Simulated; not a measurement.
Ni3Se4, settings compared

The command:

```bash
dft run input.yaml --threads 1 --pin off --max-ram 2560MiB --backend cpu --events-out ev --progress --plain --runs-dir out
```

The input file (plane waves):

```yaml
crystal:
  lattice:
    - [0.0, 3.606509, 0.0]
    - [-2.8957, -1.803255, 5.285367]
    - [6.030703, -1.803255, 0.0]
  atoms:
    - { symbol: Ni, position: [0.0, 0.0, 0.0] }
    - { symbol: Ni, position: [1.0, 0.25, 0.75] }
    - { symbol: Ni, position: [1.0, 0.75, 0.25] }
    - { symbol: Se, position: [0.33333, 0.458, 0.20866] }
    - { symbol: Se, position: [0.66667, 0.542, 0.79134] }
    - { symbol: Se, position: [0.33333, 0.958, 0.70866] }
    - { symbol: Se, position: [0.66667, 0.042, 0.29134] }
  symmetry: { tolerance: 0.0003 }
kpoints:
  mp_grid: { grid: [6, 6, 6], shift: [0, 0, 0] }
magnetization:
  spin_polarized: false
scf:
  occupations: { method: fermi_dirac }
hamiltonian:
  pseudopotentials: { kind: paw }
  xc: pbe
basis:
  ecutwfc: 420
output:
  forces: true
  stress: true
  eigenvalues: true
```

Origin of the cell: a database entry, scaled a little.

The smearing width isn't typed, so it takes its default of 0.1 eV.

Output of this run (shortened):

```
Pseudopotentials: kind: paw
Pseudopotential: Ni, paw, valence charge 18, recommended cutoff 420 eV (normal), Ni.paw
Pseudopotential: Se, paw, valence charge 16, recommended cutoff 420 eV (normal), Se.paw
Functional definition: PBE
  exchange = pbe_x(kappa = kappa, mu = beta*pi^2/3)
  correlation = pbe_c(beta = beta)
Crystal: 7 atoms, lattice volume = 114.956 Å³
Basis set: ecut = 420 eV, 2245 PW (Γ), exchange–correlation on 50×90×90 points (8 copies of the dense FFT grid, shifted against one another)
Bands: 71, of which v1, the nominal top of the filled ones, is band 59 counted from 1 (58 counted from 0)
Symmetry: 4 space group operations
Space group: C2/m (ITA 12), of the structure as read, at distance tolerance 1.5e-3 Å
k-points: 68 of 216
[… 4 lines left out …]
Initial density: superposition of atomic densities (neutral atoms: chi_scale 0, normalization atom), corrected by the library's trained network
Functional: x = pbe(κ = 0.804, μ = 0.219515), c = pbe(β = 0.066725)
SCF iter   1: F=—  HF=-39397.269694 eV  Δρ=5.22e-3  dr2=1.53e-2  defer=39
SCF iter   2: F=—  HF=-39397.269891 eV  Δρ=2.74e-3  dr2=4.61e-3  defer=144
SCF iter   3: F=—  HF=-39397.268965 eV  Δρ=2.04e-3  dr2=3.30e-3  defer=144
SCF iter   4: F=—  HF=-39397.268705 eV  Δρ=8.17e-4  dr2=5.12e-4  defer=144
SCF iter   5: F=—  HF=-39397.268623 eV  Δρ=1.65e-4  dr2=1.94e-5  defer=144
SCF iter   6: F=—  HF=-39397.268620 eV  Δρ=3.37e-5  dr2=1.22e-6  defer=144
SCF iter   7: F=—  HF=-39397.268620 eV  Δρ=2.13e-5  dr2=4.58e-7  defer=144
SCF iter   8: F=-39397.268620 eV  HF=-39397.268620 eV  Δρ=5.10e-6  dr2=1.97e-8
SCF 1 converged in 8 iterations: F = -39397.268620 eV  dr2 = 1.97e-8
SCF converged after 8 iterations
Free energy (F): -39397.268620 eV
Harris-Foulkes:  -39397.268620 eV  (|F-HF|=1.47e-8)
Internal energy: -39397.127542 eV  (E = F + TS)
E sigma→0 (E₀):  -39397.198081 eV
Entropy (-TS):   -0.141077 eV (-20.154 meV/atom)
Fermi energy:    13.249596 eV
--- Per-component energies (eV) ---
  E_band       = -2391.811311
  E_kinetic    = 1325.309317
  E_local      = -21598.187553  (includes V_loc(G=0)·N_el)
  E_nonlocal   = -457.523870
  E_hartree    = 9892.985174
  E_xc         = -671.317199
  E_vxc        = -721.251091  (∫ρ·V_xc dr)
  E_paw        = -12548.793081  (= ΣΔE_a)
  E_vpaw       = -726.122886  (= ΣTr[D̂ρ^β])
  E_aug_tail   = -0.000727  (compensation charges beyond the density's cutoff)
  E_ewald      = -15339.599604
  E_smearing   = -0.141077  (= −TS)
  Σ components = -39397.268620   (vs F -39397.268620, Δ=0.00e0)
--- Forces (eV/Å), atoms counted from 1 ---
  atom   1  Ni     0.000000     0.000000     0.000000
  atom   2  Ni    -0.149385    -0.000000     0.886068
  atom   3  Ni     0.149385     0.000000    -0.886068
  atom   4  Se     0.084229    -0.000000     0.530223
  atom   5  Se    -0.084229     0.000000    -0.530223
  atom   6  Se    -0.514243     0.000000    -0.099665
  atom   7  Se     0.514243    -0.000000     0.099665
  max |Σ_I F_I| component: 0.00e0 eV/Å
--- Stress (GPa, compression-positive) ---
        3.136802       0.000000       0.806553
        0.000000       4.519835       0.000000
        0.806551       0.000000       3.173485
  P = ⅓ Tr σ = 3.6100 GPa (36.100 kbar)
```

The same input was run again with these changes:

1. `scf.occupations.width` default → 0.3; `basis.ecutwfc` 420 → "700 eV"
2. `scf.occupations.method` fermi_dirac → methfessel_paxton; `scf.occupations.width` default → 0.005; `hamiltonian.xc` pbe → revpbe
3. `scf.convergence.dr2_threshold` default → 1.0e-11; `scf.n_extra_bands` default → 8

| run | end | SCF iterations | P (GPa) | max force component (eV/Å) | moment (μB) | ΔE(σ→0) (meV/atom) |
| --- | --- | --- | --- | --- | --- | --- |
| base | converged | 8 | 3.61 | 0.886 | – | 0 |
| 1 | converged | 8 | 4.85 | 0.805 | – | 4.07 |
| 2 | converged | 8 | 5.70 | 0.910 | – | – |
| 3 | converged | 11 | 3.61 | 0.886 | – | 0.00 |

Energies are compared only where functional, datasets, charge and starting cell are the same.

Not properties of the system: run 1 (too coarse or loose: `scf.occupations.width` = 0.3).

Caveats of the base run: no spin polarisation, so a magnetic state may lie lower; the k mesh is coarse if the cell is a metal.

Run 1: wide smearing.
Run 2: forces of this functional can be a tenth off on datasets made under PBE.

Time of the base run: 54 s of wall time on 1 CPU thread(s) of a shared host, from the program's own first density.
